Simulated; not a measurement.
Response of EuS to small distortions

```yaml
crystal:
  lattice:
    - [0.00000, 2.97850, 2.97850]
    - [2.97850, 0.00000, 2.97850]
    - [2.97850, 2.97850, 0.00000]
  atoms:
    - { symbol: Eu, position: [0.00000, 0.00000, 0.00000] }
    - { symbol: S, position: [0.50000, 0.50000, 0.50000] }
```

Atoms are numbered in the order listed.

The cell is COD entry 1010394, as deposited and not checked against the literature; nothing was relaxed. It is an old determination, and later ones may differ.

Where the f shell is localised, expect the real compound to differ from this run without U.

The magnetic state is the one reached from the start moments; no search over orders was made, so it needn't be the ground state.

No spin–orbit coupling, which matters for the heavy atoms here.

The calculation used DFT, PBE, all-electron PAW with datasets made for the crystal, scalar-relativistic.

Numerical set-up: a Γ-centred 10×10×10 k mesh, Fermi–Dirac smearing of 0.05 eV, cutoff 280 eV (chosen by the program for this cell), spin-polarised from start moments Eu1 7 μB.

The unchanged cell is at -2.39 GPa, so energy changes include a term −P ΔV where the volume moves.

In a metal, stresses and small energies carry noise from the k mesh.

x, y and z are the Cartesian axes of the cell as listed; fractional coordinates follow a strain, and an engineering shear is twice the off-diagonal strain component.

Q: With this change (xy engineering shear strain of -3 %), what becomes of the energy and stress and moment?

A: Energy change +2 meV/atom; stress change (xx, yy, zz, yz, xz, xy) 0.01, 0.01, -0.02, 0.00, 0.00, 0.85 GPa, compression positive; moment 6.99 → 6.99 μB.

Q: With this change (x and y strained by +1 %, z held), what becomes of the energy and stress and moment?

A: Energy change +10 meV/atom; stress change (xx, yy, zz, yz, xz, xy) -1.05, -1.05, -0.18, 0.00, 0.00, 0.00 GPa, compression positive; moment 6.99 → 6.99 μB.

Q: With this change (atom 2 (S) moved by (0.1155, 0.1155, 0.1155) Å), what becomes of the energy and stress and forces and moment?

A: Energy change +29 meV/atom; stress change (xx, yy, zz, yz, xz, xy) 0.76, 0.76, 0.76, -0.14, -0.14, -0.14 GPa, compression positive; change of the force on S2 (-0.330, -0.330, -0.330) eV/Å; moment 6.99 → 6.99 μB.

Q: What force constant does this one finite step give for S2 along its displacement (all its periodic images move with it)?

A: k = −ΔF·u/|u|² = 2.86 eV/Å², so the force pulls the atom back.

Time and hardware: 4 timed runs behind this (inputs of 2 atoms) took 50 s to 2.1 min of wall time each, on one thread (processor not recorded). Launch command: `dft run input.yaml --threads 1 --pin off --max-ram 3072MiB --backend cpu --events-out ev --progress --plain --runs-dir out`. The program was a development build.
